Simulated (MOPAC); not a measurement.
# CdO (Monteponite) at PM7: moving one setting at a time, part 2 of 2

Aim: start from a run with usual settings and see what each changed setting does to the results.

MOPAC 23.2.5. Earlier steps stand in the parts before.

## Step 5: Change: CUTOFP = 40

Contents of run.mop:

```
PM7 1SCF CUTOFP=40 GRADIENTS AUX(PRECISION=6) THREADS=1
crystal as a cluster of 2x2x2 conventional cells

Cd 4.706008 1 0.000000 1 0.000000 1
O 7.059012 1 2.353004 1 2.353004 1
Cd 7.059012 1 2.353004 1 0.000000 1
O 0.000000 1 4.706008 1 2.353004 1
Cd 7.059012 1 0.000000 1 2.353004 1
O 0.000000 1 2.353004 1 4.706008 1
Cd 0.000000 1 0.000000 1 0.000000 1
O 2.353004 1 2.353004 1 2.353004 1
Cd 2.353004 1 2.353004 1 0.000000 1
O 4.706008 1 4.706008 1 2.353004 1
Cd 4.706008 1 4.706008 1 0.000000 1
O 7.059012 1 7.059012 1 2.353004 1
Cd 7.059012 1 7.059012 1 0.000000 1
O 0.000000 1 0.000000 1 2.353004 1
Cd 2.353004 1 0.000000 1 2.353004 1
O 4.706008 1 2.353004 1 4.706008 1
Cd 4.706008 1 2.353004 1 2.353004 1
O 7.059012 1 4.706008 1 4.706008 1
Cd 7.059012 1 4.706008 1 2.353004 1
O 0.000000 1 7.059012 1 4.706008 1
Cd 4.706008 1 0.000000 1 4.706008 1
O 7.059012 1 2.353004 1 7.059012 1
Cd 7.059012 1 2.353004 1 4.706008 1
O 0.000000 1 4.706008 1 7.059012 1
Cd 7.059012 1 0.000000 1 7.059012 1
O 0.000000 1 2.353004 1 0.000000 1
Cd 0.000000 1 4.706008 1 0.000000 1
O 2.353004 1 7.059012 1 2.353004 1
Cd 2.353004 1 7.059012 1 0.000000 1
O 4.706008 1 0.000000 1 2.353004 1
Cd 0.000000 1 2.353004 1 2.353004 1
O 2.353004 1 4.706008 1 4.706008 1
Cd 2.353004 1 4.706008 1 2.353004 1
O 4.706008 1 7.059012 1 4.706008 1
Cd 4.706008 1 7.059012 1 2.353004 1
O 7.059012 1 0.000000 1 4.706008 1
Cd 0.000000 1 0.000000 1 4.706008 1
O 2.353004 1 2.353004 1 7.059012 1
Cd 2.353004 1 2.353004 1 4.706008 1
O 4.706008 1 4.706008 1 7.059012 1
Cd 4.706008 1 4.706008 1 4.706008 1
O 7.059012 1 7.059012 1 7.059012 1
Cd 7.059012 1 7.059012 1 4.706008 1
O 0.000000 1 0.000000 1 7.059012 1
Cd 2.353004 1 0.000000 1 7.059012 1
O 4.706008 1 2.353004 1 0.000000 1
Cd 4.706008 1 2.353004 1 7.059012 1
O 7.059012 1 4.706008 1 0.000000 1
Cd 7.059012 1 4.706008 1 7.059012 1
O 0.000000 1 7.059012 1 0.000000 1
Cd 0.000000 1 7.059012 1 2.353004 1
O 2.353004 1 0.000000 1 4.706008 1
Cd 0.000000 1 4.706008 1 4.706008 1
O 2.353004 1 7.059012 1 7.059012 1
Cd 2.353004 1 7.059012 1 4.706008 1
O 4.706008 1 0.000000 1 7.059012 1
Cd 0.000000 1 2.353004 1 7.059012 1
O 2.353004 1 4.706008 1 0.000000 1
Cd 2.353004 1 4.706008 1 7.059012 1
O 4.706008 1 7.059012 1 0.000000 1
Cd 4.706008 1 7.059012 1 7.059012 1
O 7.059012 1 0.000000 1 0.000000 1
Cd 0.000000 1 7.059012 1 7.059012 1
O 2.353004 1 0.000000 1 0.000000 1
Tv 9.412016 1 0.000000 1 0.000000 1
Tv 0.000000 1 9.412016 1 0.000000 1
Tv 0.000000 1 0.000000 1 9.412016 1
```

Command:

```sh
$ mopac run.mop
```

Standard output, cut to the lines that bear on the results:

```text
[...]
           Empirical Formula: O32 Cd32  =    64 atoms
[...]
     SCF FIELD WAS ACHIEVED
[...]
                                                       MOPAC v23.2.5 Linux
          FINAL HEAT OF FORMATION =        225.71032 KCAL/MOL =     944.37200 KJ/MOL
          H.o.F. per unit cell    =          7.05345 KCAL, for 32 unit cells, unit cell = O1 Cd1
          GRADIENT NORM           =        984.96683          =       123.12085 PER ATOM
          IONIZATION POTENTIAL    =          9.984475 EV
          HOMO LUMO ENERGIES (EV) =         -9.984 -7.402
          NO. OF FILLED LEVELS    =        128
          MOLECULAR WEIGHT        =       4109.1008         POINT GROUP:  Td
          VOLUME OF UNIT CELL     =        833.773 CUBIC ANGSTROMS
          DENSITY                 =          8.184 GRAMS/CC
                              A   =          9.412 ANGSTROMS
                              B   =          9.412 ANGSTROMS
                              C   =          9.412 ANGSTROMS
[...]
              NET ATOMIC CHARGES AND DIPOLE CONTRIBUTIONS
  ATOM NO.   TYPE          CHARGE      No. of ELECS.   s-Pop       p-Pop
    1         Cd           0.629050        1.3710     0.33460     1.03635
    2          O          -0.628920        6.6289     1.78303     4.84589
    3         Cd           0.629156        1.3708     0.33464     1.03620
    4          O          -0.628934        6.6289     1.78309     4.84584
    5         Cd           0.629162        1.3708     0.33465     1.03618
    6          O          -0.629029        6.6290     1.78304     4.84599
    7         Cd           0.628910        1.3711     0.33463     1.03646
    8          O          -0.629025        6.6290     1.78304     4.84599
    9         Cd           0.629042        1.3710     0.33459     1.03636
   10          O          -0.629192        6.6292     1.78304     4.84615
   11         Cd           0.629138        1.3709     0.33459     1.03627
   12          O          -0.629027        6.6290     1.78304     4.84599
[...]
 * JOB ENDED NORMALLY *
[...]
```

Wall time 4 s (1 thread of Arm Neoverse V1, shared host); peak memory 0.028 GiB.

Against the reference run the gap moves by +0.02 eV and the energy by -3.4 meV/atom.

## Step 6: Change: method = AM1

run.mop: that of step 5 with these lines changed.

```diff
@@ -1,2 +1,2 @@
-PM7 1SCF CUTOFP=40 GRADIENTS AUX(PRECISION=6) THREADS=1
+AM1 1SCF GRADIENTS AUX(PRECISION=6) THREADS=1
 crystal as a cluster of 2x2x2 conventional cells
```

Command:

```sh
$ mopac run.mop
```

Standard output:

```text
[... start of the log left out ...]
    56         O          4.7060      0.0000      7.0590
    57        Cd          0.0000      2.3530      7.0590
    58         O          2.3530      4.7060      0.0000
    59        Cd          2.3530      4.7060      7.0590
    60         O          4.7060      7.0590      0.0000
    61        Cd          4.7060      7.0590      7.0590
    62         O          7.0590      0.0000      0.0000
    63        Cd          0.0000      7.0590      7.0590
    64         O          2.3530      0.0000      0.0000

  O: (AM1): M.J.S. DEWAR ET AL, J. AM. CHEM. SOC. 107 3902-3909 (1985)
 DATA ARE NOT AVAILABLE FOR ELEMENT NO. 48

          SOME ELEMENTS HAVE BEEN SPECIFIED FOR WHICH
          NO PARAMETERS ARE AVAILABLE.  CALCULATION STOPPED.

          Parameters for some elements are missing

           Empirical Formula: O32 Cd32  =    64 atoms

 ******************************************************************************
 *                                                                            *
 *     Error and normal termination messages reported in this calculation     *
 *                                                                            *
 * Parameters for some elements are missing                                   *
 * JOB ENDED NORMALLY                                                         *
 *                                                                            *
 ******************************************************************************

 TOTAL JOB TIME:             0.00 SECONDS

 == MOPAC DONE ==
```

Run time: 0.05 s. Hardware: 1 thread of Arm Neoverse V1, shared host; peak memory 0.014 GiB.

The program refused the job: «Parameters for some elements are missing».

## Step 7: Change: method = PM8

run.mop: that of step 6 with these lines changed.

```diff
@@ -1,2 +1,2 @@
-AM1 1SCF GRADIENTS AUX(PRECISION=6) THREADS=1
+PM8 1SCF GRADIENTS AUX(PRECISION=6) THREADS=1
 crystal as a cluster of 2x2x2 conventional cells
```

Command:

```sh
$ mopac run.mop
```

Standard output:

```text
[... start of the log left out ...]
    56         O          4.7060      0.0000      7.0590
    57        Cd          0.0000      2.3530      7.0590
    58         O          2.3530      4.7060      0.0000
    59        Cd          2.3530      4.7060      7.0590
    60         O          4.7060      7.0590      0.0000
    61        Cd          4.7060      7.0590      7.0590
    62         O          7.0590      0.0000      0.0000
    63        Cd          0.0000      7.0590      7.0590
    64         O          2.3530      0.0000      0.0000

 DATA ARE NOT AVAILABLE FOR ELEMENT NO.  8
 DATA ARE NOT AVAILABLE FOR ELEMENT NO. 48

          SOME ELEMENTS HAVE BEEN SPECIFIED FOR WHICH
          NO PARAMETERS ARE AVAILABLE.  CALCULATION STOPPED.

          Parameters for some elements are missing

           Empirical Formula: O32 Cd32  =    64 atoms

 ******************************************************************************
 *                                                                            *
 *     Error and normal termination messages reported in this calculation     *
 *                                                                            *
 * Parameters for some elements are missing                                   *
 * JOB ENDED NORMALLY                                                         *
 *                                                                            *
 ******************************************************************************

 TOTAL JOB TIME:             0.00 SECONDS

 == MOPAC DONE ==
```

It took 0.05 s on 1 thread of Arm Neoverse V1, shared host; peak memory 0.014 GiB.

The program refused the job: «Parameters for some elements are missing».

## Step 8: Change: cluster = 1x1x1

Contents of run.mop:

```
PM7 1SCF GRADIENTS AUX(PRECISION=6) THREADS=1
crystal as a cluster of 1x1x1 conventional cells

Cd 0.000000 1 0.000000 1 0.000000 1
O 2.353004 1 2.353004 1 2.353004 1
Cd 2.353004 1 2.353004 1 0.000000 1
O 0.000000 1 0.000000 1 2.353004 1
Cd 2.353004 1 0.000000 1 2.353004 1
O 0.000000 1 2.353004 1 0.000000 1
Cd 0.000000 1 2.353004 1 2.353004 1
O 2.353004 1 0.000000 1 0.000000 1
Tv 4.706008 1 0.000000 1 0.000000 1
Tv 0.000000 1 4.706008 1 0.000000 1
Tv 0.000000 1 0.000000 1 4.706008 1
```

Command:

```sh
$ mopac run.mop
```

Standard output:

```text
[... start of the log left out ...]

     1        Cd          0.0000      0.0000      0.0000
     2         O          2.3530      2.3530      2.3530
     3        Cd          2.3530      2.3530      0.0000
     4         O          0.0000      0.0000      2.3530
     5        Cd          2.3530      0.0000      2.3530
     6         O          0.0000      2.3530      0.0000
     7        Cd          0.0000      2.3530      2.3530
     8         O          2.3530      0.0000      0.0000

 General Reference for PM7:
 "Optimization of Parameters for Semiempirical Methods VI: More Modifications to the
 NDDO Approximations and Re-optimization of Parameters", J. J. P. Stewart, J. Mol. Mod., 1:32, 19 (2013)

           Empirical Formula: O4 Cd4  =     8 atoms

          Excessive size of lattice vector summation
          To avoid this problem, pack atoms more tightly in the central unit cell (try MAKPOL)
          To over-ride this safety check, add keyword 'GEO-OK'

 ******************************************************************************
 *                                                                            *
 *     Error and normal termination messages reported in this calculation     *
 *                                                                            *
 * Excessive size of lattice vector summation                                 *
 * JOB ENDED NORMALLY                                                         *
 *                                                                            *
 ******************************************************************************

 TOTAL JOB TIME:             0.00 SECONDS

 == MOPAC DONE ==
```

Run time: 0.05 s. Hardware: 1 thread of Arm Neoverse V1, shared host; peak memory 0.014 GiB.

The program refused the job: «Excessive size of lattice vector summation».

## Step 9: Results

This closing draws on all 2 parts.

| change | ends | gap (eV) | energy (meV/atom) | pressure (GPa) | time |
| --- | --- | --- | --- | --- | --- |
| none | converged | 2.57 | 0 | – | 3.3 s |
| method = RM1 | refused | – | – | – | 0.05 s |
| method = PM6-D3H4 | converged | -0.07 | – | – | 3.2 s |
| CUTOFP = 40 | converged | +0.02 | -3.4 | – | 4 s |
| method = AM1 | refused | – | – | – | 0.05 s |
| method = PM8 | refused | – | – | – | 0.05 s |
| cluster = 1x1x1 | refused | – | – | – | 0.05 s |

The first row holds values, the others changes from it. Keys are the program's: temperature in eV (tblite) or K (CP2K), cutoffs in Ry, CUTOFP in Å. CUTOFP = 40 moves the energy by -3.4 meV/atom. 4 of the 6 changes gave no result. The runs test settings. The reference's gap and pressure are those of this cheap level and cell, not checked here against a higher level, and such methods can miss a gap or a metal outright.
